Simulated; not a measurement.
Computed with DFT PBE, scalar-relativistic, plane waves, PAW. Settings: cutoff 420 eV, Γ-centred meshes spaced at most about 0.3 Å⁻¹, and about 0.25 Å⁻¹ or finer for metals (2π included), Gaussian smearing. No spin polarisation.

Each guess is relaxed in cell and atoms at zero pressure, on a coarse mesh first where it starts far from rest and then on a converged one. The steps can't lower the symmetry of the start, but it can rise. Energies are static (0 K, no zero-point motion).

This guess for Ca2GeN2 isn't its lowest structure:

```cif
data_structure
_symmetry_space_group_name_H-M 'P 1'
_symmetry_Int_Tables_number 1
_cell_length_a 3.7290
_cell_length_b 3.7290
_cell_length_c 7.6981
_cell_angle_alpha 90.000
_cell_angle_beta 90.000
_cell_angle_gamma 120.000
_cell_volume 92.70
loop_
_atom_site_label
_atom_site_type_symbol
_atom_site_fract_x
_atom_site_fract_y
_atom_site_fract_z
_atom_site_occupancy
Ca1 Ca 0.33333 0.66667 0.75674 1
Ca2 Ca 0.66667 0.33333 0.24326 1
Ge1 Ge 0.00000 0.00000 0.50000 1
N1 N 0.00000 0.00000 0.24343 1
N2 N 0.00000 0.00000 0.75657 1
```

Question: What does it relax into?

Answer: P-3m1 at 18.5 Å³/atom → P-3m1 at 24.4 Å³/atom. Conventional cell: a = 3.993 Å, c = 8.836 Å. Ca is surrounded by 3 N at 2.32 Å and 3 Ge at 3.15 Å; Ge is surrounded by 2 N at 1.84 Å and 6 Ca at 3.15 Å; N has 1 Ge at 1.84 Å and 3 Ca at 2.32 Å.

```cif
data_structure
_symmetry_space_group_name_H-M 'P 1'
_symmetry_Int_Tables_number 1
_cell_length_a 3.9932
_cell_length_b 3.9932
_cell_length_c 8.8359
_cell_angle_alpha 90.000
_cell_angle_beta 90.000
_cell_angle_gamma 120.000
_cell_volume 122.02
loop_
_atom_site_label
_atom_site_type_symbol
_atom_site_fract_x
_atom_site_fract_y
_atom_site_fract_z
_atom_site_occupancy
Ca1 Ca 0.33333 0.66667 0.74260 1
Ca2 Ca 0.66667 0.33333 0.25740 1
Ge1 Ge 0.00000 0.00000 0.50000 1
N1 N 0.00000 0.00000 0.29135 1
N2 N 0.00000 0.00000 0.70865 1
```

Question: Compare it with the lowest Ca2GeN2 structure at this level.

Answer: It lies 0.52 eV/atom above the lowest of the 11 forms computed, a structure that the Crystallography Open Database (COD) lists. Space group P4_2/mbc (No. 135), tetragonal, a = 11.237 Å, c = 5.050 Å. Around Ca on its first site lie 5 N at 2.39–2.61 Å and 1 Ge at 2.99 Å; Ca on its second site is surrounded by 5 N at 2.41–2.59 Å, 1 Ge at 2.93 Å and 3 Ge at 3.25–3.28 Å; Ge has 2 N at 1.87–1.90 Å, 2 Ge at 2.90 Å, 2 Ca at 2.93–2.99 Å and 6 Ca at 3.25–3.41 Å; around N on its first site lie 1 Ge at 1.90 Å and 5 Ca at 2.39–2.61 Å; 1 more site not described. That form has 15.9 Å³/atom and no gap on its mesh, nor has the guess's end. Counting N atoms around Ca and Ge (those within 1.25 times the shortest such distance or 1.15 times the sum of covalent radii, 1.27 where that leaves under three), the guess's end has Ca 3, Ge 2 and the lowest form has Ca 5, Ge 2.

Weakly bound directions are ill-defined at this level, which has no dispersion term (P-3m1), and this can change margins and order among such cells. Some candidate types were left out of the draw beforehand, so a known form may be missing.
